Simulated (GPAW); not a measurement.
Crystal: TiSe2.

```
CELL_PARAMETERS angstrom
3.53600 0.00000 0.00000
-1.76800 3.06227 0.00000
0.00000 0.00000 6.00400
ATOMIC_POSITIONS crystal
Se 0.66667 0.33333 0.74480
Se 0.33333 0.66667 0.25520
Ti 0.00000 0.00000 0.00000
```

- Program: GPAW 26.7.0
- Task: relaxation of cell and atoms
- Functional: RPBE
- Dispersion: D4
- Potentials or basis: the program's PAW data sets (release 1.2.1) made for this functional
- Cutoff: 600 eV
- Basis: pw
- k mesh: 6 × 6 × 3
- Occupations: fermi-dirac, width 0.05 eV
- Spin: no spin polarisation

At the start: pressure -1.6 GPa; volume 21.67 Å³/atom.

**Question.** Where does the relaxation end?

**Answer.** Over 10 steps the energy falls by 8.4 meV/atom and the volume is 20.44 Å³/atom (-5.7 %); space group P-3m1 (No. 164, to 0.05 Å).

The path:
| step | energy change (eV) | largest force (eV/Å) | pressure (GPa) | volume (Å³) |
| --- | --- | --- | --- | --- |
| 1 | 0.0000 | 0.1935 | -1.61 | 65.01 |
| 2 | -0.0033 | 0.1863 | -1.50 | 64.81 |
| 3 | -0.0214 | 0.0548 | 0.14 | 62.10 |
| 4 | -0.0220 | 0.0563 | -0.02 | 62.26 |
| 5 | -0.0230 | 0.0423 | -0.25 | 62.39 |
| 6 | -0.0242 | 0.0018 | -0.55 | 62.38 |
| 7 | -0.0249 | 0.0453 | -0.66 | 62.09 |
| 8 | -0.0250 | 0.0639 | -0.49 | 61.69 |
| 9 | -0.0249 | 0.0470 | -0.22 | 61.42 |
| 10 | -0.0251 | 0.0185 | -0.03 | 61.33 |

Final structure:
```cif
data_structure
_symmetry_space_group_name_H-M 'P 1'
_symmetry_Int_Tables_number 1
_cell_length_a 3.4766
_cell_length_b 3.4766
_cell_length_c 5.8590
_cell_angle_alpha 90.000
_cell_angle_beta 90.000
_cell_angle_gamma 120.001
_cell_volume 61.33
loop_
_atom_site_label
_atom_site_type_symbol
_atom_site_fract_x
_atom_site_fract_y
_atom_site_fract_z
_atom_site_occupancy
Se1 Se 0.66667 0.33333 0.73342 1
Se2 Se 0.33333 0.66667 0.26658 1
Ti1 Ti 0.00000 0.00000 0.00000 1
```

Caveat: the real-space grid changes only in steps as the cell moves.

Cost: the RPBE+D4 cell relaxation behind this (3 atoms in its input) needed 2.1 min of wall time on one thread of Intel Xeon 6975P-C (Granite Rapids). The host was shared with other jobs.
